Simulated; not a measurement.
Runs of the program on BiTeBr. It takes space group P3m1 (No. 156, trigonal). Conventional cell: a = 4.310 Å, b = 4.310 Å, c = 6.808 Å, α = 90.00°, β = 90.00°, γ = 120.00°. Around Bi (site symmetry 3m) lie 3 Te at 3.03 Å and 3 Br at 3.11 Å. Around Te (site symmetry 3m) lie 3 Bi at 3.03 Å. Br (site symmetry 3m) is surrounded by 3 Bi at 3.11 Å. The cell is a database's computed one.

```csv
task,potentials or basis,cutoff (eV),basis error allowed,gap on the mesh (eV),pressure (GPa),V0 of scaled cells (Å³/atom),B0 (GPa),largest force (eV/Å)
band structure,"all-electron LAPW, inner shells corrected to Dirac's equation",194,0.002 eV/atom,1.22,(b),-,-,0.11
band structure,"all-electron LAPW, non-relativistic",193,0.002 eV/atom,0.75,(a),-,-,0.39
equation of state,"all-electron LAPW, scalar-relativistic",-,0.001 eV/atom,-,-,35.55,43,-
band structure,all-electron PAW datasets made for the crystal,240,-,1.22,-1.1,-,-,0.11
equation of state,"all-electron LAPW, scalar-relativistic",-,0.002 eV/atom,-,-,35.55,43,-
```

Alike in all rows: level PBEsol; no spin polarisation; cell as given; k mesh 7 × 7 × 4; smearing fermi-dirac 0.05 eV.

Task: Fill in the values left out.

Result: (a) 0.9; (b) -1.0.

Caveats: this functional lacks dispersion, which binds the layers, so the pressure and a relaxed spacing across them are unreliable; spin-orbit coupling is left out, which as a rule narrows the gap of such compounds by several tenths of an eV (some runs); the cell was scaled at fixed shape and fractional positions, which overstates the stiffness of a crystal with free parameters, most of all of layers and chains (some runs); spin-orbit coupling is left out, which moves the levels of the heavy elements (some runs); relativity is left out, which matters for the heavier elements (some runs).

A k mesh can miss the band edges, and the runs leave out spin-orbit coupling on Bi, Br, Te.

Not every run made on this cell is shown here.

Wall time of the runs with 3 atoms in the input: PBEsol band structure (3 runs), 29 to 43 s each; PBEsol equation of state (2 runs), 3.3 to 3.4 min each. They ran on 2 threads of various AMD EPYC and Arm Neoverse processors. Each time covers all that its run computed. The hosts were shared, and the program was a development build.
